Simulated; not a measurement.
## Band table of MgO

```
CELL_PARAMETERS angstrom
0.00000 2.13515 2.13515
2.13515 0.00000 2.13515
2.13515 2.13515 0.00000
ATOMIC_POSITIONS crystal
Mg 0.00000 0.00000 0.00000
O 0.50000 0.50000 0.50000
```

Atoms are numbered in the order listed.

The cell is a measured one (Crystallography Open Database entry 9006462); the temperature and pressure of the measurement aren't taken into account, and nothing was relaxed. It was measured hot, at 1305 K.

These are results of an electronic-structure code, DFT, PBE, all-electron LAPW, scalar-relativistic, not measurements.

Settings: a Γ-centred 10×10×10 k mesh, Fermi–Dirac smearing of 0.01 eV, basis error target 0.5 meV/atom, no spin polarisation.

Path points, in fractions of the reciprocal vectors: Γ (0.000, 0.000, 0.000), X (0.500, 0.000, 0.500), U (0.625, 0.250, 0.625), K (0.375, 0.375, 0.750), L (0.500, 0.500, 0.500), W (0.500, 0.250, 0.750). Levels in eV from the valence-band top; bands 6 to 11, counted from the lowest band of the run. The gap is 4.35 eV, direct at Γ.

```
# k(1/Å) point b6 b7 b8 b9 b10 b11
0.000 Γ -17.04 0.00 0.00 0.00 4.35 15.58
0.184 - -16.99 -0.31 -0.06 -0.06 4.71 14.80
0.368 - -16.84 -1.02 -0.22 -0.22 5.56 13.45
0.552 - -16.61 -1.81 -0.45 -0.45 6.60 12.16
0.736 - -16.34 -2.55 -0.70 -0.70 7.67 11.07
0.920 - -16.07 -3.14 -0.93 -0.93 8.61 10.20
1.104 - -15.83 -3.56 -1.12 -1.12 9.26 9.58
1.287 - -15.68 -3.81 -1.24 -1.24 9.21 9.52
1.471 X -15.63 -3.89 -1.28 -1.28 9.08 9.55
1.536 - -15.62 -3.88 -1.31 -1.28 9.11 9.58
1.601 - -15.62 -3.85 -1.40 -1.27 9.18 9.67
1.666 - -15.62 -3.81 -1.54 -1.25 9.29 9.84
1.731 - -15.61 -3.74 -1.72 -1.23 9.40 10.08
1.796 - -15.61 -3.66 -1.92 -1.20 9.52 10.37
1.862 - -15.60 -3.57 -2.14 -1.17 9.65 10.69
1.927 - -15.60 -3.45 -2.37 -1.13 9.78 11.02
1.992 U -15.60 -3.32 -2.59 -1.08 9.89 11.32
2.104 - -15.60 -3.26 -2.66 -1.10 10.02 11.48
2.217 - -15.61 -3.22 -2.65 -1.20 10.27 11.60
2.329 - -15.61 -3.21 -2.58 -1.31 10.55 11.58
2.442 - -15.61 -3.22 -2.54 -1.36 10.69 11.51
2.555 - -15.61 -3.21 -2.58 -1.31 10.55 11.58
2.667 - -15.61 -3.22 -2.65 -1.20 10.27 11.60
2.780 - -15.60 -3.26 -2.66 -1.10 10.02 11.48
2.893 K -15.60 -3.32 -2.59 -1.08 9.89 11.32
3.088 - -15.65 -3.13 -2.85 -0.92 10.04 11.84
3.283 - -15.77 -3.39 -2.29 -0.74 9.64 11.60
3.478 - -15.99 -3.29 -1.69 -0.54 8.80 11.55
3.673 - -16.27 -2.84 -1.12 -0.36 7.78 11.78
3.868 - -16.56 -2.11 -0.63 -0.21 6.70 12.41
4.063 - -16.81 -1.22 -0.28 -0.09 5.64 13.43
4.258 - -16.98 -0.38 -0.07 -0.02 4.74 14.74
4.453 Γ -17.04 0.00 0.00 0.00 4.35 15.58
4.613 - -17.00 -0.27 -0.03 -0.03 4.62 14.97
4.772 - -16.89 -0.94 -0.10 -0.10 5.27 13.91
4.931 - -16.71 -1.75 -0.20 -0.20 6.03 12.97
5.090 - -16.49 -2.58 -0.32 -0.32 6.73 12.32
5.250 - -16.25 -3.32 -0.43 -0.43 7.24 12.01
5.409 - -16.04 -3.91 -0.52 -0.52 7.51 11.99
5.568 - -15.89 -4.30 -0.59 -0.59 7.62 12.09
5.727 L -15.84 -4.43 -0.61 -0.61 7.65 12.15
5.858 - -15.83 -4.39 -0.71 -0.63 7.79 12.12
5.988 - -15.80 -4.27 -1.01 -0.68 8.18 12.05
6.118 - -15.76 -4.08 -1.41 -0.78 8.74 11.94
6.248 - -15.71 -3.83 -1.83 -0.93 9.39 11.80
6.378 - -15.65 -3.53 -2.23 -1.13 10.06 11.65
6.508 - -15.61 -3.22 -2.54 -1.36 10.69 11.51
6.638 - -15.58 -2.94 -2.74 -1.58 11.18 11.41
6.768 W -15.57 -2.81 -2.81 -1.69 11.37 11.37
6.860 - -15.57 -3.04 -2.56 -1.68 11.02 11.56
6.952 - -15.58 -3.26 -2.30 -1.64 10.64 11.23
7.044 - -15.59 -3.44 -2.04 -1.57 10.26 10.82
7.136 - -15.60 -3.60 -1.80 -1.49 9.89 10.41
7.228 - -15.61 -3.73 -1.59 -1.41 9.56 10.06
7.320 - -15.62 -3.82 -1.43 -1.35 9.30 9.78
7.412 - -15.62 -3.87 -1.32 -1.30 9.14 9.61
7.504 X -15.63 -3.89 -1.28 -1.28 9.08 9.55
```

Run time: the run behind this (2 atoms in its input) needed 9.1 s of wall time on one thread (processor not recorded). The program was a development build.
